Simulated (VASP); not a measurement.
Wanted: the native input for a VASP 6.6.1 run.

```
Task                   : band structure
Functional             : r2SCAN
Potentials or basis    : VASP PAW PBE potentials, release 64 (Si, O)
Cutoff                 : 450 eV
k mesh                 : 8 × 8 × 6
Occupations            : gaussian, width 0.02 eV
Spin                   : no spin polarisation
Further INCAR settings : ALGO = Normal; EDIFF = 1e-06; NBANDS = 34
```

The structure of SiO2 lies in POSCAR:

```
SiO2                                    
1.0
    5.0211713824      0.0000000000      0.0000000000
   -2.5105856913      4.3484620229      0.0000000000
    0.0000000000     -0.0000000000      5.5101969449
  Si              O             
     3     6
Direct
     0.9999999999995097    0.4766586721426448    0.3333333300000021
     0.5233413278568578    0.5233413278573551    0.0000000000000000
     0.4766586721436324    1.0000000000000000    0.6666666699999979
     0.1593537168116321    0.7446434715190612    0.5382594672040728
     0.5852897547095679    0.8406462831904641    0.8715927972040749
     0.2553565284787929    0.4147102452904819    0.2049261372040777
     0.4147102452925780    0.2553565284809387    0.7950738627959222
     0.8406462831883253    0.5852897547095182    0.1284072027959252
     0.7446434715191109    0.1593537168095360    0.4617405327959274
```

The cell comes from a database or a generator and needn't be the stable form of this composition.

These files were run (other wordings do the same):

INCAR

```
  PREC = Accurate
  ENCUT = 450
  EDIFF = 1E-6
  ISMEAR = 0
  SIGMA = 0.02
  LREAL = False
  LASPH = True
  NELM = 120
  ALGO = Normal
  ISIF = 2
  LWAVE = False
  LCHARG = False
  METAGGA = R2SCAN
  LMIXTAU = True
  NBANDS = 34
  KPAR = 4
```

KPOINTS

```
Automatic mesh
0
Gamma
  8 8 6
```

KPOINTS_OPT

```
path GMKGALHA,LM,KH
10
line-mode
reciprocal
 0.0000000000  0.0000000000  0.0000000000  G
 0.5000000000  0.0000000000  0.0000000000  M

 0.5000000000  0.0000000000  0.0000000000  M
 0.3333333333  0.3333333333  0.0000000000  K

 0.3333333333  0.3333333333  0.0000000000  K
 0.0000000000  0.0000000000  0.0000000000  G

 0.0000000000  0.0000000000  0.0000000000  G
 0.0000000000  0.0000000000  0.5000000000  A

 0.0000000000  0.0000000000  0.5000000000  A
 0.5000000000  0.0000000000  0.5000000000  L

 0.5000000000  0.0000000000  0.5000000000  L
 0.3333333333  0.3333333333  0.5000000000  H

 0.3333333333  0.3333333333  0.5000000000  H
 0.0000000000  0.0000000000  0.5000000000  A

 0.5000000000  0.0000000000  0.5000000000  L
 0.5000000000  0.0000000000  0.0000000000  M

 0.3333333333  0.3333333333  0.0000000000  K
 0.3333333333  0.3333333333  0.5000000000  H
```

Potentials or basis: VASP PAW PBE potentials, release 64 (Si, O).

The run is started by

```console
$ cat potpaw_PBE.64/Si/POTCAR potpaw_PBE.64/O/POTCAR > POTCAR
$ mpirun -np 4 vasp_std > vasp.out
```

Results of the run:

```yaml
Largest_force: 0.249 eV/Å
Band_gap_on_the_k_mesh: 6.33 eV, indirect (least direct gap 6.66 eV)
Band_gap_along_the_path: 6.33 eV, indirect (least direct gap 6.63 eV)
```

Caveat: the PAW data sets were made with another functional, which shifts forces and pressure a little.

It took 2.7 min on 4 MPI ranks on Intel(R) Xeon(R) Platinum 8559C (Emerald Rapids), with other jobs on the host, peak memory 0.33 GiB a rank.
